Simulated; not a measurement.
# CdIn2Se4: gradients and densities at the nuclei, part 3 of 4

Aim: the electric field gradients, contact densities and, where there is spin, contact fields at the nuclei of CdIn2Se4, and how far they depend on positions and on the level of theory. The cell is a computed entry of the Materials Project. Planned: a single point, then r2SCAN, then a check of grid.

DFT, PBE, plane-wave PAW, default files, scalar-relativistic, as far as a step names no other.

## Step 4: Functional r2SCAN

File input.yaml:

```yaml
crystal:
  lattice:
    - [0.0, 5.788253, 5.788253]
    - [5.788253, 0.0, 5.788253]
    - [5.788253, 5.788253, 0.0]
  atoms:
    - { symbol: Cd, position: [0.5, 0.5, 0.5] }
    - { symbol: Cd, position: [0.75, 0.75, 0.75] }
    - { symbol: In, position: [0.625, 0.125, 0.125] }
    - { symbol: In, position: [0.125, 0.125, 0.125] }
    - { symbol: In, position: [0.125, 0.625, 0.125] }
    - { symbol: In, position: [0.125, 0.125, 0.625] }
    - { symbol: Se, position: [0.36548, 0.36548, 0.36548] }
    - { symbol: Se, position: [0.34644, 0.88452, 0.88452] }
    - { symbol: Se, position: [0.88452, 0.88452, 0.34644] }
    - { symbol: Se, position: [0.88452, 0.34644, 0.88452] }
    - { symbol: Se, position: [0.36548, 0.36548, 0.90356] }
    - { symbol: Se, position: [0.36548, 0.90356, 0.36548] }
    - { symbol: Se, position: [0.88452, 0.88452, 0.88452] }
    - { symbol: Se, position: [0.90356, 0.36548, 0.36548] }
kpoints:
  mp_grid: { grid: [5, 5, 5] }
scf:
  occupations: { method: fermi_dirac, width: 0.05 }
hamiltonian:
  xc: r2scan
  pseudopotentials: { kind: paw }
output:
  forces: true
  stress: true
  populations: true
  efg: { quadrupole_moments_barn: { In: 0.772 }, contact_densities: true }
```

Command:

```
$ dft run input.yaml --threads 1 --pin off --max-ram 2560MiB --backend cpu --events-out ev --progress --plain --runs-dir out
```

The program printed:

```text
Warning: RAYON_NUM_THREADS=1 ignored (pool sized by the plan → 1); use --threads N
Cd, In: output.efg is read without spin–orbit coupling, which moves field gradients at and beside such atoms by some per cent and up to a factor of two; PAW files take it under magnetization.noncollinear and magnetization.spin_orbit
Engine: dft, aarch64-unknown-linux-gnu
Pseudopotentials: kind: paw
Pseudopotential: Cd, paw, valence charge 20, recommended cutoff 500 eV (meta_gga), Cd.paw
Pseudopotential: In, paw, valence charge 13, recommended cutoff 500 eV (meta_gga), In.paw
Pseudopotential: Se, paw, valence charge 16, recommended cutoff 500 eV (meta_gga), Se.paw
Functional definition: r2SCAN
  parameter k0 = 0.174
  parameter k1 = 0.065
  parameter a1 = 4.9479
  exchange = r2scan_x(k0 = k0, k1 = k1, a1 = a1)
  correlation = r2scan_c
Crystal: 14 atoms, lattice volume = 387.858 Å³
Basis set: ecut = 500 eV, 9841 PW (Γ), exchange–correlation on 240×240×240 points (64 copies of the dense FFT grid, shifted against one another)
Bands: 132, of which v1, the nominal top of the filled ones, is band 110 counted from 1 (109 counted from 0)
Symmetry: 48 space group operations
Space group: Fd-3m (ITA 227), of the structure as read, at distance tolerance 7.3e-5 Å
k-points: 10 of 125
Non-local potential: Cd, projectors of the file, l = 0: 3, l = 1: 2, l = 2: 2, l = 3: 1
Non-local potential: In, projectors of the file, l = 0: 2, l = 1: 2, l = 2: 2, l = 3: 2
Non-local potential: Se, projectors of the file, l = 0: 2, l = 1: 2, l = 2: 3, l = 3: 1
PAW form: soft (Blöchl's): semilocal exchange-correlation on the pseudo side does not see the compensation charge
PAW frozen core: Cd, regenerated for the run's functional (the file was generated under x = pbe(κ = 0.804, μ = 0.2195149727645171), c = pbe(β = 0.06672455060314922))
PAW frozen core: In, regenerated for the run's functional (the file was generated under x = pbe(κ = 0.804, μ = 0.2195149727645171), c = pbe(β = 0.06672455060314922))
PAW frozen core: Se, regenerated for the run's functional (the file was generated under x = pbe(κ = 0.804, μ = 0.2195149727645171), c = pbe(β = 0.06672455060314922))
PAW one-centre angular grid: Cd, 590 points (default); XC on 160 Gauss nodes
PAW one-centre angular grid: In, 590 points (default); XC on 289 of its mesh's 2783 points in the sphere
PAW one-centre angular grid: Se, 590 points (default); XC on 160 Gauss nodes
Initial density: superposition of atomic densities (neutral atoms: chi_scale 0, normalization atom), corrected by the library's trained network
Initial wavefunctions: pseudopotential atomic-orbital guess
Functional: x = r2scan, c = r2scan; τ floored in thin density (d = 2e-4 eV/Å³)
SCF iter   1: F=—  HF=-82818.589843 eV  |F-HF|=—  |Δ(HF+E_count)|=         —  Δρ=6.22e-3  dr2=1.25e-1  dr2_τ=5.99e-2  ethr=1.77e-3  ⟨swp⟩=5.9  Hψ=4585  notcnv=0  defer=31
preconditioner: auto → Resta (q_TF=auto, 2.482 Å⁻¹)  ε∞=3.3  [insulator: Δε(μ)=0.591 eV  Ē_g=13.887 eV  σ=0.050 eV  W_gap=0.98  n_scr=112 (ndim 8)  ℏωp=21.0 eV  f_vac=0.136  D(μ)=0.01/eV (n_scr^D=0)  ε∞_Penn≈3.3]
SCF iter   2: F=—  HF=-82818.644086 eV  |F-HF|=—  |Δ(HF+E_count)|=   5.42e-2  Δρ=3.14e-3  dr2=3.00e-2  dr2_τ=1.66e-3  ethr=5.67e-5  ⟨swp⟩=3.0  Hψ=2595  notcnv=0  defer=165
SCF iter   3: F=—  HF=-82818.646445 eV  |F-HF|=—  |Δ(HF+E_count)|=   2.36e-3  Δρ=8.33e-4  dr2=2.98e-3  dr2_τ=1.14e-4  ethr=1.36e-5  ⟨swp⟩=3.0  Hψ=2304  notcnv=0  defer=165
SCF iter   4: F=—  HF=-82818.646880 eV  |F-HF|=—  |Δ(HF+E_count)|=   4.35e-4  Δρ=2.32e-4  dr2=2.06e-4  dr2_τ=7.52e-6  ethr=1.35e-6  ⟨swp⟩=3.0  Hψ=2218  notcnv=0  defer=165
SCF iter   5: F=—  HF=-82818.647016 eV  |F-HF|=—  |Δ(HF+E_count)|=   1.35e-4  Δρ=5.72e-5  dr2=1.81e-5  dr2_τ=4.97e-7  ethr=9.35e-8  ⟨swp⟩=2.0  Hψ=1495  notcnv=0  defer=165
SCF iter   6: F=—  HF=-82818.646665 eV  |F-HF|=—  |Δ(HF+E_count)|=   3.50e-4  Δρ=2.05e-5  dr2=1.33e-6  dr2_τ=6.33e-8  ethr=8.22e-9  ⟨swp⟩=2.1  Hψ=1751  notcnv=0  defer=165
SCF iter   7: F=—  HF=-82818.646666 eV  |F-HF|=—  |Δ(HF+E_count)|=   5.25e-7  Δρ=5.88e-6  dr2=1.10e-7  dr2_τ=3.87e-9  ethr=6.03e-10  ⟨swp⟩=2.0  Hψ=2255  notcnv=0  defer=165
SCF iter   8: F=-82818.646666 eV  HF=-82818.646666 eV  |F-HF|=9.37e-9  |Δ(HF+E_count)|=   8.72e-8  Δρ=1.92e-6  dr2=1.49e-8  dr2_τ=4.82e-10  ethr=4.55e-11  ⟨swp⟩=10.6  Hψ=6011  notcnv=0
SCF 1 converged in 8 iterations: F = -82818.646666 eV  dr2 = 1.49e-8
SCF converged after 8 iterations
Free energy (F): -82818.646666 eV
Harris-Foulkes:  -82818.646666 eV  (|F-HF|=9.37e-9)
Internal energy: -82818.646395 eV  (E = F + TS)
E sigma→0 (E₀):  -82818.646531 eV
Entropy (-TS):   -0.000271 eV (-0.019 meV/atom)
Fermi energy:    7.089874 eV
--- Per-component energies (eV) ---
  E_band       = -4523.759240
  E_kinetic    = 2929.418118
  E_local      = -33132.095145  (includes V_loc(G=0)·N_el)
  E_nonlocal   = -3216.214255
  E_hartree    = 15641.255013
  E_xc         = -1919.572687
  E_vxc        = -1752.980251  (∫ρ·V_xc dr)
  E_paw        = -40363.264321  (= ΣΔE_a)
  E_vpaw       = -738.334316  (= ΣTr[D̂ρ^β])
  E_aug_tail   = -0.001634  (compensation charges beyond the density's cutoff)
  E_vtau       = 103.941466  (kinetic-family band-sum trace: ∫τ·v_τ [+ j·A + Jᵃ·Aᵃ] dr)
  E_ewald      = -22746.785964
  E_core_change = -11.385520  (= ΣΔE_core)
  E_smearing   = -0.000271  (= −TS)
  E_closure    = 0.000000  (closes the sum)
  Σ components = -82818.646666   (vs F -82818.646666, Δ=0.00e0)
--- Forces (eV/Å), atoms counted from 1 ---
  atom   1  Cd    -0.00000000     0.00000000    -0.00000000
  atom   2  Cd    -0.00000000     0.00000000    -0.00000000
  atom   3  In     0.00000000    -0.00000000     0.00000000
  atom   4  In     0.00000000    -0.00000000     0.00000000
  atom   5  In     0.00000000    -0.00000000     0.00000000
  atom   6  In     0.00000000    -0.00000000     0.00000000
  atom   7  Se    -0.01704219    -0.01704219    -0.01704219
  atom   8  Se     0.01704219    -0.01704219    -0.01704219
  atom   9  Se    -0.01704219    -0.01704219     0.01704219
  atom  10  Se    -0.01704219     0.01704219    -0.01704219
  atom  11  Se     0.01704219     0.01704219    -0.01704219
  atom  12  Se     0.01704219    -0.01704219     0.01704219
  atom  13  Se     0.01704219     0.01704219     0.01704219
  atom  14  Se    -0.01704219     0.01704219     0.01704219
  max |Σ_I F_I| component: 2.43e-17 eV/Å
--- Stress (GPa, compression-positive) ---
       -1.994143      -0.000000      -0.000000
        0.000000      -1.994143      -0.000000
       -0.000000      -0.000000      -1.994143
  P = ⅓ Tr σ = -1.9941 GPa (-19.941 kbar)
--- PAW observables at the nuclei: V_zz in 10²¹ V/m², potentials from the cell's mean, atoms counted from 1 ---
  atom   1  Cd V_zz =    -0.000000   η = 0.0000   by run symmetry: forbidden
            electrostatic potential = -7704.027070 V   contact ρ = 1035218.585167 e/Å³
  atom   2  Cd V_zz =    +0.000000   η = 0.0000   by run symmetry: forbidden
            electrostatic potential = -7704.027070 V   contact ρ = 1035218.585167 e/Å³
  atom   3  In V_zz =    -1.412479   η = 0.0000   by run symmetry: allowed   C_q = -26.3666 MHz
            electrostatic potential = -7936.288424 V   contact ρ = 1132240.182118 e/Å³
  atom   4  In V_zz =    -1.412479   η = 0.0000   by run symmetry: allowed   C_q = -26.3666 MHz
            electrostatic potential = -7936.288424 V   contact ρ = 1132240.182118 e/Å³
  atom   5  In V_zz =    -1.412479   η = 0.0000   by run symmetry: allowed   C_q = -26.3666 MHz
            electrostatic potential = -7936.288424 V   contact ρ = 1132240.182118 e/Å³
  atom   6  In V_zz =    -1.412479   η = 0.0000   by run symmetry: allowed   C_q = -26.3666 MHz
            electrostatic potential = -7936.288424 V   contact ρ = 1132240.182118 e/Å³
  atom   7  Se V_zz =    +4.894257   η = 0.0000   by run symmetry: allowed
            electrostatic potential = -4710.607036 V   contact ρ = 262657.850299 e/Å³
  atom   8  Se V_zz =    +4.894257   η = 0.0000   by run symmetry: allowed
            electrostatic potential = -4710.607036 V   contact ρ = 262657.850299 e/Å³
  atom   9  Se V_zz =    +4.894257   η = 0.0000   by run symmetry: allowed
            electrostatic potential = -4710.607036 V   contact ρ = 262657.850299 e/Å³
  atom  10  Se V_zz =    +4.894257   η = 0.0000   by run symmetry: allowed
            electrostatic potential = -4710.607036 V   contact ρ = 262657.850299 e/Å³
  atom  11  Se V_zz =    +4.894257   η = 0.0000   by run symmetry: allowed
            electrostatic potential = -4710.607036 V   contact ρ = 262657.850299 e/Å³
  atom  12  Se V_zz =    +4.894257   η = 0.0000   by run symmetry: allowed
            electrostatic potential = -4710.607036 V   contact ρ = 262657.850299 e/Å³
  atom  13  Se V_zz =    +4.894257   η = 0.0000   by run symmetry: allowed
            electrostatic potential = -4710.607036 V   contact ρ = 262657.850299 e/Å³
  atom  14  Se V_zz =    +4.894257   η = 0.0000   by run symmetry: allowed
            electrostatic potential = -4710.607036 V   contact ρ = 262657.850299 e/Å³
--- Band table (eV; the first three rows and the last of 10) ---
  k-point 0: bands = ["-97.7676", "-97.7676", "-57.9263", "-57.9263", "-57.9263", "-57.9263", "-57.9263", "-57.9263", "-40.5069", "-40.5067", "-40.5064", "-40.5064", "-40.5064", "-40.5064", "-40.5064", "-40.5064", "-40.4987", "-40.4987", "-40.4987", "-40.4987", "-40.4987", "-40.4987", "-40.4987", "-40.4986", "-40.4986", "-40.4986", "-40.4983", "-40.4983", "-40.4983", "-40.4983", "-40.4983", "-40.4983", "-40.4756", "-40.4756", "-40.4755", "-40.4755", "-40.4755", "-40.4755", "-40.4755", "-40.4755", "-40.4755", "-40.4755", "-40.4755", "-40.4753", "-40.4753", "-40.4753", "-40.4753", "-40.4753", "-7.9592", "-7.9592", "-7.9592", "-7.6609", "-7.6609", "-7.6476", "-7.6260", "-7.6260", "-7.6260", "-7.5703", "-7.5703", "-7.5703", "-7.5590", "-7.5590", "-7.5450", "-7.5450", "-7.5450", "-7.5209", "-7.5209", "-7.5209", "-6.4567", "-5.6443", "-5.4783", "-5.4783", "-5.4783", "-4.8356", "-4.8356", "-4.8356", "-1.1757", "-1.1757", "-1.1757", "-1.1678", "-1.1678", "-1.1619", "-1.1619", "-1.1619", "-1.1436", "-1.1436", "1.3155", "1.4094", "1.4094", "1.4094", "2.0284", "3.1898", "3.1898", "4.5990", "4.5990", "4.5990", "5.0738", "5.0738", "5.0738", "6.1845", "6.1845", "6.1845", "6.4088", "6.4088", "6.4088", "6.4896", "6.4896", "6.6160", "6.6160", "6.6160", "7.2757", "8.3824", "8.3824", "8.3824", "8.8179", "10.3281", "10.9371", "10.9371", "10.9371", "12.4260", "12.4260", "12.4260", "12.9858", "12.9858", "13.3119", "13.3119", "13.3119", "13.8420", "13.8420", "13.8420", "14.0509", "14.0509"]
  k-point 1: bands = ["-97.7676", "-97.7676", "-57.9263", "-57.9263", "-57.9263", "-57.9263", "-57.9263", "-57.9263", "-40.5068", "-40.5067", "-40.5064", "-40.5064", "-40.5064", "-40.5064", "-40.5064", "-40.5064", "-40.4987", "-40.4987", "-40.4987", "-40.4987", "-40.4987", "-40.4987", "-40.4987", "-40.4987", "-40.4986", "-40.4986", "-40.4984", "-40.4984", "-40.4984", "-40.4983", "-40.4983", "-40.4983", "-40.4756", "-40.4756", "-40.4755", "-40.4755", "-40.4755", "-40.4755", "-40.4755", "-40.4755", "-40.4755", "-40.4755", "-40.4755", "-40.4754", "-40.4754", "-40.4753", "-40.4753", "-40.4753", "-7.9583", "-7.9352", "-7.9352", "-7.6780", "-7.6780", "-7.6406", "-7.6398", "-7.6398", "-7.6260", "-7.5712", "-7.5684", "-7.5684", "-7.5596", "-7.5596", "-7.5506", "-7.5454", "-7.5454", "-7.5257", "-7.5257", "-7.5209", "-6.4000", "-5.7040", "-5.5120", "-5.4151", "-5.4151", "-4.8954", "-4.8954", "-4.8258", "-1.2196", "-1.1850", "-1.1791", "-1.1791", "-1.1765", "-1.1765", "-1.1550", "-1.1550", "-1.1447", "-1.1447", "1.4305", "1.4797", "1.4797", "1.6684", "2.2198", "3.3065", "3.3065", "4.3268", "4.5584", "4.5584", "4.9526", "4.9526", "5.1278", "5.3085", "5.7384", "6.1021", "6.1021", "6.1500", "6.1500", "6.4087", "6.4087", "6.5160", "6.6155", "6.6155", "8.2305", "8.6463", "8.6832", "8.6832", "9.3474", "10.4328", "11.1877", "11.3827", "11.3827", "12.1013", "12.4438", "12.4438", "12.8843", "12.8843", "13.3066", "13.3066", "13.5518", "13.8216", "13.9041", "13.9041", "14.7061", "14.7061"]
  k-point 2: bands = ["-97.7676", "-97.7675", "-57.9263", "-57.9263", "-57.9263", "-57.9263", "-57.9263", "-57.9263", "-40.5068", "-40.5067", "-40.5065", "-40.5064", "-40.5064", "-40.5064", "-40.5064", "-40.5064", "-40.4987", "-40.4987", "-40.4987", "-40.4987", "-40.4987", "-40.4987", "-40.4987", "-40.4987", "-40.4986", "-40.4986", "-40.4984", "-40.4984", "-40.4984", "-40.4984", "-40.4984", "-40.4983", "-40.4756", "-40.4756", "-40.4755", "-40.4755", "-40.4755", "-40.4755", "-40.4755", "-40.4755", "-40.4754", "-40.4754", "-40.4754", "-40.4754", "-40.4754", "-40.4754", "-40.4753", "-40.4753", "-7.9568", "-7.8746", "-7.8746", "-7.7470", "-7.7470", "-7.6438", "-7.6438", "-7.6261", "-7.6258", "-7.5758", "-7.5659", "-7.5659", "-7.5599", "-7.5557", "-7.5557", "-7.5476", "-7.5476", "-7.5343", "-7.5343", "-7.5209", "-6.2623", "-5.8779", "-5.5281", "-5.2566", "-5.2566", "-5.0489", "-5.0489", "-4.8167", "-1.2745", "-1.2246", "-1.1848", "-1.1848", "-1.1838", "-1.1838", "-1.1497", "-1.1497", "-1.1469", "-1.1469", "1.6020", "1.6092", "1.6092", "2.1873", "2.8003", "3.4757", "3.4757", "3.8674", "4.0971", "4.5050", "4.5050", "4.8896", "4.8896", "5.0195", "5.2323", "5.6747", "5.6747", "5.8288", "5.8288", "6.3403", "6.3822", "6.3822", "6.6493", "6.6493", "9.0370", "9.2427", "9.2427", "9.2712", "9.8036", "10.3545", "11.4499", "11.4499", "11.8092", "12.4323", "12.7510", "12.7510", "13.2266", "13.2266", "13.5626", "13.9535", "13.9535", "14.0154", "14.2584", "14.2584", "14.4925", "14.9728"]
  k-point 9: bands = ["-97.7676", "-97.7676", "-57.9263", "-57.9263", "-57.9263", "-57.9263", "-57.9263", "-57.9263", "-40.5067", "-40.5067", "-40.5065", "-40.5065", "-40.5064", "-40.5064", "-40.5064", "-40.5064", "-40.4987", "-40.4987", "-40.4987", "-40.4987", "-40.4987", "-40.4987", "-40.4987", "-40.4987", "-40.4986", "-40.4986", "-40.4984", "-40.4984", "-40.4984", "-40.4984", "-40.4983", "-40.4983", "-40.4756", "-40.4756", "-40.4756", "-40.4755", "-40.4755", "-40.4755", "-40.4755", "-40.4754", "-40.4754", "-40.4754", "-40.4754", "-40.4754", "-40.4754", "-40.4754", "-40.4753", "-40.4753", "-7.9096", "-7.8801", "-7.8228", "-7.8043", "-7.7364", "-7.7070", "-7.6391", "-7.6312", "-7.6102", "-7.5879", "-7.5652", "-7.5635", "-7.5589", "-7.5583", "-7.5528", "-7.5498", "-7.5448", "-7.5407", "-7.5333", "-7.5298", "-6.1324", "-5.9330", "-5.5173", "-5.3856", "-5.1428", "-5.1384", "-4.9505", "-4.9145", "-1.2908", "-1.2730", "-1.1981", "-1.1805", "-1.1795", "-1.1613", "-1.1556", "-1.1524", "-1.1507", "-1.1498", "1.6043", "1.6713", "2.1848", "2.3373", "3.0463", "3.6323", "3.7623", "3.7647", "3.8799", "3.9645", "4.2497", "4.4658", "4.9230", "5.0573", "5.3187", "5.4793", "5.5693", "5.6640", "5.7984", "5.9637", "5.9807", "6.1615", "6.4704", "6.5574", "9.5612", "9.6280", "9.7486", "9.7540", "10.6702", "10.8524", "11.7438", "12.0607", "12.3140", "12.5314", "12.7429", "12.8769", "12.9786", "13.0890", "13.4074", "13.6134", "13.6999", "13.9292", "14.0717", "14.1986", "14.2649", "14.5182"]
--- Löwdin populations: 14 sites ---
  site symbol       q [e]
     0     Cd     18.7439
     1     Cd     18.7439
     2     In     12.5191
     3     In     12.5191
     4     In     12.5191
     5     In     12.5191
     6     Se     16.4813
     7     Se     16.4813
     8     Se     16.4813
     9     Se     16.4813
    10     Se     16.4813
    11     Se     16.4813
    12     Se     16.4813
    13     Se     16.4813
  spilling = 0.002659 (of n_electrons = 220.000000)
```

It took 82 s on 1 thread of Arm Neoverse V2, shared host; peak memory 1.8 GiB.

State: gap on the mesh 0.58 eV, largest force 0.030 eV/Å, pressure -2.0 GPa.

Beside the values of step 3 (V_zz in 10²¹ V/m²):

```csv
site,atoms,"V_zz, denser mesh","V_zz, r2SCAN","η, denser mesh","η, r2SCAN"
Cd,"1, 2",0.00,0.00,–,–
In,"3, 4, 5, …",-1.49,-1.41,0.00,0.00
Se,"7, 8, 9, …",5.67,4.89,0.00,0.00
```

The sizes of the gradients above 0.15 moved by 14 % at Se (5.67 to 4.89). The cutoff follows the datasets, from 420 to 500 eV.

[end of part 3 of 4]
